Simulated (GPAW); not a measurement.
The system is Al.

```xyz
1
Lattice="0.0000 2.0248 2.0248 2.0248 0.0000 2.0248 2.0248 2.0248 0.0000" Properties=species:S:1:pos:R:3 pbc="T T T"
Al    0.0000    0.0000    0.0000
```

| Item | Value |
| --- | --- |
| Program | GPAW 26.7.0 |
| Task | relaxation of cell and atoms |
| Functional | PBEsol |
| Dispersion | D4 |
| Potentials or basis | PAW data sets generated in the run's folder for this functional |
| Cutoff | 600 eV |
| Basis | pw |
| k mesh | 11 × 11 × 11 |
| Occupations | fermi-dirac, width 0.05 eV |
| Spin | no spin polarisation |

At the start: pressure -3.6 GPa; volume 16.60 Å³/atom.

How do energy, volume and symmetry change on relaxing?

Over 8 steps the energy falls by 8.5 meV/atom and the volume is 15.81 Å³/atom (-4.7 %); space group Fm-3m (No. 225, to 0.05 Å).

The path:
| step | energy change (eV) | largest force (eV/Å) | pressure (GPa) | volume (Å³) |
| --- | --- | --- | --- | --- |
| 1 | 0.0000 | 0.0000 | -3.61 | 16.60 |
| 2 | -0.0037 | 0.0000 | -2.77 | 16.42 |
| 3 | -0.0077 | 0.0000 | -1.20 | 16.10 |
| 4 | -0.0082 | 0.0000 | 0.85 | 15.73 |
| 5 | -0.0082 | 0.0000 | 0.79 | 15.74 |
| 6 | -0.0083 | 0.0000 | 0.68 | 15.75 |
| 7 | -0.0084 | 0.0000 | 0.53 | 15.78 |
| 8 | -0.0085 | 0.0000 | 0.34 | 15.81 |

Final structure:
```yaml
crystal:
  lattice:
    - [0.00000, 1.99225, 1.99225]
    - [1.99225, 0.00000, 1.99225]
    - [1.99225, 1.99225, 0.00000]
  atoms:
    - { symbol: Al, position: [0.00000, 0.00000, 0.00000] }
```

The cell as given is a measured one (16.60 Å³/atom); PBEsol+D4 puts the equilibrium volume -4.7 % from it, thermal expansion not counted.

Caveat: the real-space grid changes only in steps as the cell moves; pairwise dispersion overbinds metals, which lowers pressure and volume.

Timing: the PBEsol+D4 cell relaxation behind this took 40 s of wall time on one thread of Arm Neoverse V1. The host was shared with other jobs, which can slow a run.
